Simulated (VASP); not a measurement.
Runs of VASP 6.6.1 on InCo3N. The structure is cubic, space group Pm-3m (No. 221). The conventional cell has a = 3.827 Å, b = 3.827 Å, c = 3.827 Å, α = 90.00°, β = 90.00°, γ = 90.00°. Around In (site symmetry m-3m) lie 12 Co at 2.71 Å. Co (site symmetry 4/mmm) is surrounded by 2 N at 1.91 Å. Around N (site symmetry m-3m) lie 6 Co at 1.91 Å. The cell comes from a database or a generator and needn't be the stable form of this composition.

```csv
potentials or basis,moment (μB)
"VASP PAW PBE potentials, release 54 (In_d, Co, N)",2.74
"VASP PAW PBE potentials, release 54 (In, Co, N)",2.73
"VASP PAW PBE potentials, release 64 (In_d_GW, Co_GW, N_GW)",2.75
"VASP PAW PBE potentials, release 64 (In_d, Co, N_h)",2.74
"VASP PAW PBE potentials, release 64 (In_d_GW, Co_sv_GW, N_GW)",(a)
```

Alike in all rows: task band structure; level PBE; spin collinear, ferromagnetic start; cell as given; k mesh 5 × 5 × 5; cutoff (eV) 900; smearing fermi-dirac 0.05 eV.

Fill in the values left out.

(a) 2.79.

The runs don't all hold the same shells in valence.

Run times: 5 timed runs behind this (PBE band structure; inputs of 5 atoms) took 4 to 16 min of wall time each (median 5.8 min), on one MPI rank of AMD EPYC 9R45 (Zen 5). Launch command: `mpirun -np 1 vasp_std > vasp.out`. The hosts were shared with other jobs.
